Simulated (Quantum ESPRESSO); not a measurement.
# Sn2Pt: single point with PBE

Crystal: Sn2Pt.

```
CELL_PARAMETERS angstrom
0.00000 3.21250 3.21250
3.21250 0.00000 3.21250
3.21250 3.21250 0.00000
ATOMIC_POSITIONS crystal
Pt 0.00000 0.00000 0.00000
Sn 0.75000 0.75000 0.75000
Sn 0.25000 0.25000 0.25000
```

```
Program             : Quantum ESPRESSO 7.5
Task                : single point
Functional          : PBE
Potentials or basis : SSSP 1.3 efficiency PBE
Cutoff              : 816 eV
Density cutoff      : 6531 eV
k mesh              : 7 × 7 × 7
Occupations         : fermi-dirac, width 0.05 eV
Spin                : no spin polarisation
```

```
Pressure               : 6.4 GPa
Band gap on the k mesh : none (metal or under the smearing width)
```

Levels at points of the mesh, in eV from the Fermi level:
```
           k point  band 18  band 19  band 20  band 21  band 22  band 23  band 24  band 25  band 26  band 27
(0.00, 0.00, 0.00)    -3.73    -3.73    -2.96     2.34     2.34     2.34     2.67     2.67     2.67     3.93
```

Run time: 70 s on 1 thread of Arm Neoverse V1 (shared host), peak memory 0.34 GiB.

The run has no spin-orbit coupling, so splittings on Pt are missing.
